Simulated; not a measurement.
Relaxed lattice of TiO against the k-mesh

Method: DFT PBEsol, scalar-relativistic, plane waves, PAW. Each run relaxes cell and atoms to zero pressure from this start:

```
Ti O
1.0
     4.98909    0.00000    0.00000
    -2.49454    4.32068    0.00000
     0.00000    0.00000    2.87331
Ti O
3 3
Direct
  0.66667 0.33333 0.50000
  0.33333 0.66667 0.50000
  0.00000 0.00000 0.00000
  0.60556 0.60556 0.00000
  0.39444 0.00000 0.00000
  0.00000 0.39444 0.00000
```

```json
{
 "plane-wave cutoff": "420 eV",
 "occupation rule": "Gaussian smearing, 0.1 eV",
 "spin treatment": "unpolarised"
}
```

Lengths are those of the conventional cell, space group P-62m.

| k-mesh | a (Å) | c (Å) | volume (Å³/atom) | gap on mesh (eV) |
| --- | --- | --- | --- | --- |
| 3×3×2 | 5.034 | 2.714 | 9.93 | metal |
| 3×3×4 | 4.950 | 2.845 | 10.06 | metal |
| 6×6×6 | 4.952 | 2.843 | 10.06 | metal |
| 6×6×8 | 4.956 | 2.838 | 10.06 | metal |
| 12×12×12 | 4.958 | 2.836 | 10.06 | metal |

Problem. What does 1×1×1 give?

Solution. It gives:

```
k-mesh a (Å) c (Å) volume (Å³/atom) gap on mesh (eV)
 1×1×1  4.829  3.204             10.78              0.18
```

This form isn't the usual stable structure of the compound.

Cost: 6 runs of about 6.6 core-minutes in all, on Arm Neoverse V1 (shared hosts).